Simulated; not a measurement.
Infrared modes and screening in TaAlO4 (Cmmm)

Perturbation theory with PBEsol on the PBEsol cell, ground state and force constants on a 6×6×8 mesh. Calculated for a static, non-magnetic cell.

The symmetry is Cmmm (No. 65, orthorhombic); conventional cell a = 6.385 Å, b = 6.516 Å, c = 2.981 Å, 10.34 Å³ an atom. Around Ta lie 6 O at 1.97–1.98 Å; around Al lie 6 O at 1.93–1.95 Å; around O lie 2 Al at 1.93 Å and 1 Ta at 1.97 Å; around O lie 1 Al at 1.95 Å and 2 Ta at 1.98 Å.

```
Ta Al O
1.0
     3.19258   -3.25823    0.00000
     3.19258    3.25823    0.00000
     0.00000    0.00000    2.98096
Ta Al O
1 1 4
Direct
  0.00000 0.00000 0.00000
  0.50000 0.50000 0.50000
  0.69182 0.69182 0.00000
  0.79903 0.20097 0.50000
  0.20097 0.79903 0.50000
  0.30818 0.30818 0.00000
```

Optical modes without the longitudinal term:
```tsv
ω (cm⁻¹)	degeneracy	IR intensity, summed over the level ((D/Å)²/amu)
98	1	20.92
154	1	0.00
256	1	33.76
288	1	6.99
340	1	49.38
354	1	28.07
375	1	0.00
431	1	4.28
445	1	0.00
471	1	0.27
529	1	32.30
544	1	0.00
580	1	8.08
650	1	0.00
838	1	0.00
```

All optical modes at Γ are real, from 98 to 838 cm⁻¹ without the longitudinal term; this says nothing of other wave vectors. The long-range field leaves the highest mode where it is. Of the real levels 9 are infrared active, the strongest at 340 cm⁻¹.

ε∞: 4.77, 3.91 and 5.33 along x, y and z. With the ions relaxed, ε⁰ is 27, 15 and 95 along x, y and z. Born charges, averaged over directions: Ta +6.25, Al +3.81, O -2.59 to -2.44 e.

For comparison, on the r2SCAN cell the mean ε∞ is 4.27 with r2SCAN (ground state on 6×6×8; least gap 2.41 eV in its run on 6×6×8 and the special points), 4.59 with PBE (ground state on 6×6×8; least gap 1.97 eV in its run on 6×6×8 and the special points).

Spin-orbit coupling is left out, which matters wherever the heavy atoms make up the band edges.

Run times: 8 timed runs behind this took 2.6 s to 1.9 min of wall time each (median 17 s), on 4 threads of Arm Neoverse V2. Of these: PBE band structure (6 atoms), 2.6 s; r2SCAN single point (6 atoms), 4.7 s; PBE relaxation (6 atoms), 11 s; PBEsol relaxation (6 atoms), 12 s; r2SCAN relaxation (6 atoms), 21 s; PBEsol phonon run, 1.9 min. Launch command: `dft run input.yaml --threads 4 --pin off --max-ram 5529MiB --backend cpu --events-out ev --progress --plain --runs-dir out`. The times give a sense of scale, and aren't a controlled comparison. The hosts were shared, and the program was a development build.
